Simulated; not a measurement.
# ScGa3: the effect of functional

The system is ScGa3.

```
CELL_PARAMETERS angstrom
4.09500 0.00000 0.00000
0.00000 4.09500 0.00000
0.00000 0.00000 4.09500
ATOMIC_POSITIONS crystal
Ga 0.50000 0.50000 0.00000
Ga 0.50000 0.00000 0.50000
Ga 0.00000 0.50000 0.50000
Sc 0.00000 0.00000 0.00000
```

Alike in all runs:

* Program: an electronic-structure code
* Task: band structure
* Potentials or basis: all-electron LAPW, scalar-relativistic
* Cutoff: 197 eV (chosen from the basis error)
* Basis error allowed: 0.002 eV/atom
* k mesh: 7 × 7 × 7
* Occupations: fermi-dirac, width 0.05 eV
* Spin: no spin polarisation

```csv
functional,pressure (GPa)
PBEsol,?
LDA,-5.4
r2SCAN,-1.3
```

Task: What does the run with functional PBEsol give?

Result: Pressure -2.6 GPa.

Cost: 3 timed runs behind this (inputs of 4 atoms) took 15 to 19 s of wall time each, on 2 threads of AMD EPYC (Zen 3). The hosts were shared with other jobs. The program was a development build.
